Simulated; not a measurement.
**What moves the field gradients of BeH2O2?**

Cell of run 1: an entry of the Crystallography Open Database (COD), atoms as given.

```cif
data_BeH2O2
_symmetry_space_group_name_H-M 'P2_12_12_1'
_symmetry_Int_Tables_number 19
_cell_length_a 4.5356
_cell_length_b 4.6317
_cell_length_c 7.0379
_cell_angle_alpha 90.000
_cell_angle_beta 90.000
_cell_angle_gamma 90.000
loop_
_atom_site_label
_atom_site_type_symbol
_atom_site_symmetry_multiplicity
_atom_site_Wyckoff_symbol
_atom_site_fract_x
_atom_site_fract_y
_atom_site_fract_z
Be Be 4 a 0.0309 0.7070 0.6264
H5 H 4 a 0.2713 0.0973 0.5601
H9 H 4 a 0.3525 0.4327 0.7791
O13 O 4 a 0.1922 0.1083 0.0427
O17 O 4 a 0.1553 0.4157 0.7297
```

One atom of each set is listed.

Relaxed positions (PBE, cell held):

Be (0.0427, 0.6923, 0.6260)
H5 (0.2762, 0.0894, 0.5787)
H9 (0.3526, 0.4108, 0.7848)
O13 (0.1713, 0.1146, 0.0566)
O17 (0.1557, 0.3938, 0.7257)

All runs are DFT with the program (plane waves and PAW, scalar-relativistic unless spin–orbit coupling is named, Γ-centred meshes, Fermi–Dirac smearing where given) in this cell.

Run 1: PBE, atoms as given; 420 eV, 5×5×3 k-points, smearing 0.02 eV.
Run 2: PBE, atoms relaxed; 420 eV, 5×5×3 k-points, smearing 0.02 eV.
Run 3: r2SCAN, at the relaxed atoms; 500 eV, 5×5×3 k-points, smearing 0.02 eV.
Run 4: PBEsol, at the relaxed atoms; 420 eV, 5×5×3 k-points, smearing 0.02 eV.

(1) What does each run give, and what moves the gradients most?

Results:

(1) 

```json
{"run": "1", "H9 V_zz (η)": "4.23 (0.04)", "O13 V_zz (η)": "11.00 (0.52)", "O17 V_zz (η)": "10.69 (0.49)"}
{"run": "2", "H9 V_zz (η)": "3.33 (0.05)", "O13 V_zz (η)": "9.97 (0.53)", "O17 V_zz (η)": "9.86 (0.50)"}
{"run": "3", "H9 V_zz (η)": "3.24 (0.05)", "O13 V_zz (η)": "10.42 (0.49)", "O17 V_zz (η)": "10.33 (0.46)"}
{"run": "4", "H9 V_zz (η)": "3.38 (0.04)", "O13 V_zz (η)": "9.51 (0.54)", "O17 V_zz (η)": "9.41 (0.51)"}
```

V_zz in 10²¹ V/m²; 3 of the 5 sets of like atoms are followed. Against run 1, the gradient tensors on these sites move by at most 1.67 in run 2 (O13), 1.44 in run 3 (O13), 2.00 in run 4 (O13). Taken one at a time, the positions of the atoms (as given or relaxed) move the tensors on these sites by up to 1.67 (largest principal value of the change, on O13), the functional (between the two that differ most) by 0.93 (O17).

In runs 1, 3 the atoms aren't at the calculated equilibrium (largest force 0.81, 0.43 eV/Å).

Time and hardware: 4 timed runs behind this (inputs of 20 atoms) took 8.1 to 28 s of wall time each, on one thread of Intel Xeon 6975P-C (Granite Rapids). Launch command: `dft run input.yaml --threads 1 --pin off --max-ram 2560MiB --backend cpu --events-out ev --progress --plain --runs-dir out`. The hosts were shared, and the program was a development build.
